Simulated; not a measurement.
# MgSe: strain energy, fitted

MgSe, P6_3mc, a = 4.256 Å, c = 6.865 Å. This isn't the usual stable structure of the compound. The program: PBE, PAW, 420 eV, Γ-centred 6×6×4 mesh on 4 atoms, Gaussian smearing 0.02 eV; no spin polarisation. Series: biaxial strain in the a-b plane, c and atoms relaxed; x is the strain in per cent. y is the free energy over the unstrained cell, V0 = 26.918 Å³/atom.

```
x (%) y (meV/atom)
 -6.0             ?
 -4.0         22.49
 -2.0          5.57
  0.0          0.00
  2.0          4.68
  4.0         18.32
  6.0         39.18
```

**Question.** Fit y = c2 x² + c3 x³ to the other rows, turn c2 into a modulus, and predict the missing energy.

**Answer.** Least squares on the rows shown. y = 1.2784 x² − 0.031865 x³. In eV per unit strain² c2 is 12.78; M is the biaxial modulus (E = M V0 ε²): 12.78 × 160.2 / (26.918) = 76 GPa. The unstrained cell keeps some stress along the strain, worth a slope of -0.12 meV/atom per %, which the form leaves out. At x = -6.0 the fit asked for gives 52.91 meV/atom. The run gave 51.88 meV/atom, so the fit is 1.03 meV/atom too high, 2 % of the span of the series, against an rms of 0.13 meV/atom on the fitted rows. The row lies outside the fitted range. With a term in x⁴ added, a fit to the same known rows predicts 53.34 meV/atom, further off still.

Cost: 14 of the runs behind this (inputs of 4 atoms) took 4.7 to 40 s of wall time each (median 18 s), on one thread of Arm Neoverse V2 or Intel Xeon Platinum 8375C (Ice Lake). Of these: PBE single point, 4.7 s; PBE cell relaxation (6 runs), 24 to 40 s each. Each time covers all that its run computed. The hosts were shared, so the times are rough. The program was a development build.
